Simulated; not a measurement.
Relaxed bulk Hf2Si, space group I4/mcm (No. 140):

Space group I4/mcm (No. 140). a = 6.584 Å, b = 6.584 Å, c = 5.193 Å, α = 90.00°, β = 90.00°, γ = 90.00°
| atom | site | symmetry | x | y | z |
| --- | --- | --- | --- | --- | --- |
| Hf | 8h | m.2m | 0.1569 | 0.3431 | 0.5000 |
| Si | 4a | 422 | 0.0000 | 0.0000 | 0.7500 |

Miller indices refer to the conventional cell of I4/mcm (No. 140), a = 6.584 Å, b = 6.584 Å, c = 5.193 Å, α = 90.00°, β = 90.00°, γ = 90.00°.

Consider the (211) slab of 12 planes, 9.0 Å thick with 15 Å of vacuum as cut; outer planes HfSi (top) and HfSi (bottom), all atoms relaxed.

Method: DFT PBE, scalar-relativistic, plane waves, PAW. Settings: cutoff 420 eV, Γ-centred mesh 7×5×1 on the computed 24-atom cell, Gaussian smearing of 0.10 eV; no spin polarisation. The cell repeats along c with a dipole correction in the vacuum.

The slab's inner planes relax by over 3 % too, so it holds no bulk-like region.

Problem. Give the surface energy (mean of both faces).

Solution. 2.10 J/m².

Problem. Estimate the work function.

Solution. 4.15 eV.

Problem. The top two planes lie 0.521 Å apart in the bulk. How does relaxation change this?

Solution. The spacing becomes 0.472 Å (-9.5 %), and the top plane rumples by 0.398 Å.

With no bulk-like middle, the error of these values can't be bounded. Other terminations of this plane can be more stable.

Spin-orbit coupling is left out, which matters for the bands of heavy elements. Hf2Si comes from a database of computed cells and wasn't matched to a measured crystal.

γ = (E_slab − N·E_bulk)/2A = 11.509 eV / (2 × 43.94 Å²) = 131.0 meV/Å² = 2.10 J/m², with N = 24 atoms.

The cleavage energy of 2.10 J/m² reflects the loss of Hf-Si p-d bonding and of metallic Hf-Hf d bonding at the cut. As cut, the two faces are related by inversion, so the mean should also describe each face on its own.

The -9.5 % contraction looks large mainly because the reference spacing is only 0.521 Å. Planes this close interlock, and the change is a small shift in atomic height, not a comparable shortening of bonds. Its direction fits the usual response to missing neighbours, where surface atoms sink towards the remaining electron density and strengthen their back bonds. Nor is the 0.398 Å rumpling wholly a surface effect, since Hf and Si in the outer plane already sit at different heights in the bulk.

The work function of 4.15 eV is plausible for a metal-rich compound of electropositive Hf. Charge transfer to the outer Si probably raises it somewhat, though the total alone can't separate this dipole from the bulk contribution. A single orientation doesn't establish the equilibrium crystal shape.

Wall times, where recorded: PBE cell relaxation (6 atoms), 38 s; PBE single point (2 runs, 6 to 24 atoms), 17 s to 3.7 min each; PBE relaxation (24 atoms), 20 min. They ran on 8 threads of Arm Neoverse V1. Launch command: `dft run input.yaml --threads 8 --pin off --max-ram 15360MiB --backend cpu --events-out ev --progress --plain --runs-dir out`. The times give a sense of scale, and aren't a controlled comparison. The hosts were shared, and the program was a development build.
